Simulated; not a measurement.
**Al-27 NMR of the central transition in Al₂SiO₅**

Cell: a computed structure from the Materials Project (it need not be an observed phase), taken as it stands.

```
Al Si O
1.0
     7.78363    0.00000    0.00000
     0.00000    7.88722    0.00000
     0.00000    0.00000    5.55411
Al Si O
8 4 20
Direct
  0.00000 0.00000 0.24210
  0.50000 0.50000 0.25790
  0.00000 0.00000 0.75790
  0.50000 0.50000 0.74210
  0.12991 0.63841 0.00000
  0.87009 0.36159 0.00000
  0.62991 0.86159 0.50000
  0.37009 0.13841 0.50000
  0.24584 0.25126 0.00000
  0.75416 0.74874 0.00000
  0.74584 0.24874 0.50000
  0.25416 0.75126 0.50000
  0.72940 0.36711 0.73989
  0.27060 0.63289 0.73989
  0.22940 0.13289 0.76011
  0.77060 0.86711 0.76011
  0.27060 0.63289 0.26011
  0.72940 0.36711 0.26011
  0.77060 0.86711 0.23989
  0.22940 0.13289 0.23989
  0.39731 0.90010 0.50000
  0.60269 0.09990 0.50000
  0.89731 0.59990 0.00000
  0.10269 0.40010 0.00000
  0.42286 0.36256 0.50000
  0.57714 0.63744 0.50000
  0.92286 0.13744 0.00000
  0.07714 0.86256 0.00000
  0.42467 0.36222 0.00000
  0.57533 0.63778 0.00000
  0.92467 0.13778 0.50000
  0.07533 0.86222 0.50000
```

Sites (sets of like atoms) are named by element and the number of their first atom in this list.

Method: Kohn–Sham DFT, r2SCAN, plane waves and PAW, scalar-relativistic, 500 eV cutoff, Γ-centred 3×3×5 k-points, Fermi–Dirac smearing 0.02 eV.

Al-27 has I = 5/2 and Q = 146.6 mb (Pyykkö 2018); at 14.1 T its Larmor frequency is ν₀ = 156.6 MHz. Only the quadrupole interaction is simulated: positions count from each site's isotropic chemical shift, and J coupling is left out, as are shift anisotropy and dipolar coupling, which fast spinning averages.

(1) What does the Al-27 spectrum (fast magic-angle spinning) show for each site?

## Answers

(1) 

```csv
site,first shell,C_Q (MHz),η,P_Q (MHz),δ_QIS (ppm),breadth (kHz)
Al1,6 O at 1.83–2.07 Å,13.1,0.07,13.1,-42.1,14.5
Al5,5 O at 1.81–1.89 Å,5.33,0.72,5.78,-8.18,2.93
```

δ_QIS = −(ν_Q²/30ν₀²)[I(I+1) − 3/4](1 + η²/3) × 10⁶ ppm with ν_Q = 3|C_Q|/[2I(2I−1)]; it falls as 1/B₀² in ppm, and the breadth as 1/B₀ in kHz.

With these PAW files V_zz is typically within 2 to 3 % of all-electron values, but misses above 10 % occur on Al.

Timing: the run behind this (32 atoms in its input) took 2.2 min on one thread of Arm Neoverse V1. Launch command: `dft run input.yaml --threads 1 --pin off --max-ram 2560MiB --backend cpu --events-out ev --progress --plain --runs-dir out`. The host was shared with other jobs. The program was a development build.
